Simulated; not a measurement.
## NbC (Niobocarbide) under changes of volume

One of the cells (11.158 Å³/atom); the others are scaled copies at fixed shape and fractional positions:

```
Nb C
1.0
     0.00000    2.23455    2.23455
     2.23455    0.00000    2.23455
     2.23455    2.23455    0.00000
Nb C
1 1
Cartesian
  0.0000 0.0000 0.0000
  2.2346 2.2346 2.2346
```

- Program: an electronic-structure code
- Functional: PBE0
- Potentials or basis: built-in PAW
- Cutoff: 420 eV (not typed: the program's choice for these potentials)
- k mesh: 5 × 5 × 5
- Occupations: fermi-dirac, width 0.05 eV
- Spin: no spin polarisation

```tsv
volume (Å³/atom)	energy over the lowest point (meV/atom)	pressure (GPa)
10.488	?	?
10.711	9.04	10.3
10.934	0.00	2.8
11.158	0.80	-3.8
11.381	10.30	-9.8
11.604	27.78	-15.2
11.827	52.54	-20.1
```

Problem. What does the run at 10.488 Å³/atom give?

Solution. Energy over the lowest point 28.93 meV/atom; pressure 18.5 GPa.

Worked out: A Birch-Murnaghan fit of order 3 (a polynomial in V^(-2/3)) to the other rows has its minimum at 11.03 Å³/atom with B0 = V·E''(V) = 330 GPa and B' = 3.9. It gives 28.73 meV/atom at 10.488 Å³/atom, against the run's 28.93, and -dE/dV = 18.3 GPa, against 18.5.

Energies are extrapolated to zero smearing.

Caveats: all runs use coarse meshes; the PAW data sets come from PBE, with cores solved anew for the run's functional, which leaves a small shift of forces and pressure; the thresholds are loose for stress.

Cost: 7 timed runs behind this (PBE0 single point; inputs of 2 atoms) took 5.8 to 7.2 s of wall time each (median 6.9 s), on 2 threads of AMD EPYC 7B13 (Zen 3). Launch command: `dft run input.yaml --threads 2 --pin off --max-ram 5632MiB --backend cpu --events-out ev --progress --plain --runs-dir out`. The hosts were shared, so the times are rough. The program was a development build.
